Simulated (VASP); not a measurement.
Runs of VASP 6.6.1 on SrMn2As2. The structure is trigonal, space group P-3m1 (No. 164). Conventional cell: a = 4.076 Å, b = 4.076 Å, c = 7.351 Å, α = 90.00°, β = 90.00°, γ = 120.00°. Around Sr (site symmetry -3m) lie 6 As at 3.14 Å. Mn (site symmetry 3m) has 4 As at 2.43 to 2.48 Å as nearest neighbours. As (site symmetry 3m) has 4 Mn at 2.43 to 2.48 Å as nearest neighbours. The cell is a database's computed one.

```tsv
level	potentials or basis	k mesh	cutoff (eV)	gap on the mesh (eV)	pressure (GPa)	moment (μB)	largest force (eV/Å)
r2SCAN	VASP PAW PBE potentials, release 64 (Sr_sv, Mn_pv, As)	9 × 9 × 5	520	none	8.9	8.77	1.36
PBEsol	VASP PAW PBE potentials, release 64 (Sr_sv, Mn_pv, As)	13 × 13 × 7	520	none	(a)	5.69	(b)
PBEsol	VASP PAW PBE potentials, release 64 (Sr_sv, Mn_pv, As)	9 × 9 × 5	700	none	-4.2	5.65	0.33
PBEsol	VASP PAW PBE potentials, release 64 (Sr_sv, Mn_sv, As_d)	9 × 9 × 5	600	none	-5.0	5.65	0.36
PBEsol	VASP PAW PBE potentials, release 64 (Sr_sv, Mn, As)	9 × 9 × 5	500	none	-4.2	5.65	0.33
```

Alike in all rows: task electric field gradients; spin collinear, ferromagnetic start; cell as given; smearing fermi-dirac 0.05 eV.

Estimate the missing entries.

(a) -4.1; (b) 0.29.

Caveats: the PAW data sets were made with another functional, which shifts forces and pressure a little; only a ferromagnetic start was run, and an antiferromagnetic order may lie lower in energy.

A k mesh can miss the band edges, and the runs leave out spin-orbit coupling on As, Sr.

A gap of «none» marks a metal or a gap under the smearing width.

The runs don't all hold the same shells in valence.

Time and hardware: 5 timed runs behind this (inputs of 5 atoms) needed 8.4 to 33 min of wall time each (median 14 min), on one MPI rank of Intel Xeon Platinum 8559C (Emerald Rapids). Launch command: `mpirun -np 1 vasp_std > vasp.out`. The hosts were shared with other jobs.
